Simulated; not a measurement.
## Compressing SnAs: a fit and a missing row

SnAs, Fm-3m, a = 5.713 Å. The structure is a COD entry; whether it is the stable form wasn't checked. The program: PBEsol, PAW, 420 eV, Γ-centred 12×12×12 mesh on 2 atoms, Gaussian smearing 0.10 eV; no spin polarisation. Symmetry fixes shape and atoms, so the cell is only scaled; pressure is positive in compression.

```
V (Å³/atom) P (GPa)
     21.909     5.21
     22.608        ?
     23.308    -0.04
     24.007    -2.05
     24.706    -3.74
```

Question: Take V0 = 23.308 Å³/atom, count pressures from its P0 = -0.04 GPa, fit the third-order Birch–Murnaghan form to the other rows, and predict the missing pressure.

Answer: With the Eulerian strain f = ½[(V0/V)^(2/3) − 1] and y = (P − P0)/[3f(1 + 2f)^(5/2)], the form is the line y = B0 + 1.5 B0 (B0′ − 4) f. Rows (f, y): 0.02106, 75.0; -0.00975, 72.2; -0.01904, 71.4. Means f = -0.002577, y = 72.867; Σ(Δf)² = 0.0008812, ΣΔfΔy = 0.07935; the slope is their ratio. y = 73.10 + 90.05 f GPa, so B0 = 73.1 GPa and B0′ = 4 + 2 × (90.05)/(3 × 73.10) = 4.82. At V = 22.608, f = 0.01027, y = 74.02 and P = 2.36 GPa. The run gave 2.36 GPa, the same to the digits shown.

Wall-clock times with 2 atoms in the input, where recorded: PBEsol single point (4 runs), 1.5 to 2.2 s each on one thread of virtual AMD Turin (Zen 5); PBEsol cell relaxation, 14 s on one thread of Arm Neoverse V1. This isn't a like-for-like benchmark. The hosts were shared, and the program was a development build.
